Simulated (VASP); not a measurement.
# TaSe2: hyperfine couplings with r2SCAN

TaSe2:

```
Ta Se
1.0
     3.50985    0.00000    0.00000
    -1.75492    3.03962    0.00000
     0.00000    0.00000    6.59960
Ta Se
1 2
Direct
  0.00000 0.00000 0.00000
  0.33333 0.66667 0.24661
  0.66667 0.33333 0.75339
```

The cell is a database's computed one.

* Program: VASP 6.6.1
* Task: hyperfine couplings
* Functional: r2SCAN
* Potentials or basis: VASP PAW PBE potentials, release 64 (Ta_pv, Se)
* Cutoff: 520 eV
* k mesh: 9 × 9 × 4
* Occupations: fermi-dirac, width 0.05 eV
* Spin: collinear spin, random start
* Starting moments: [0.29, 0.0, 0.0] μB
* Further INCAR settings: ALGO = Normal; EDIFF = 1e-07

```yaml
Pressure: 0.1 GPa
Largest_force: 0.036 eV/Å
Band_gap_on_the_k_mesh: none (metal or under the smearing width)
Net_moment: 0.00 μB per cell
Valence_electrons_inside_the_program's_atomic_spheres: Ta 8.73; Se 3.94
```

Forces in eV/Å, atoms in the order of the input:
```
Ta   0.000  0.000  0.000
Se   0.000  0.000  0.036
Se   0.000  0.000 -0.036
```

Levels at points of the mesh, in eV from the Fermi level:
Spin up:
| k point | band 9 | band 10 | band 11 | band 12 | band 13 | band 14 | band 15 |
| --- | --- | --- | --- | --- | --- | --- | --- |
| (0.00, 0.00, 0.00) | -1.55 | -0.32 | -0.32 | 0.00 | 0.14 | 0.14 | 3.95 |
| (0.00, 0.00, 0.50) | -3.42 | -0.41 | -0.41 | 0.13 | 0.13 | 0.77 | 4.17 |
Spin down:
| k point | band 8 | band 9 | band 10 | band 11 | band 12 | band 13 | band 14 | band 15 |
| --- | --- | --- | --- | --- | --- | --- | --- | --- |
| (0.00, 0.00, 0.00) | -3.54 | -1.55 | -0.32 | -0.32 | 0.00 | 0.14 | 0.14 | 3.95 |
| (0.00, 0.00, 0.50) | -3.52 | -3.42 | -0.41 | -0.41 | 0.13 | 0.13 | 0.77 | 4.17 |

Hyperfine coupling, principal values (MHz):
```
atom         values
1 Ta  0.0, 0.0, 0.0
2 Se  0.0, 0.0, 0.0
3 Se  0.0, 0.0, 0.0
```

Run time: 5.9 min on 1 thread of Intel(R) Xeon(R) 6975P-C (Granite Rapids), on a shared host, peak memory 0.28 GiB.

Caveat: the PAW data sets were made with another functional, which shifts forces and pressure a little. Spin-orbit coupling is left out, which matters for the levels of Ta.
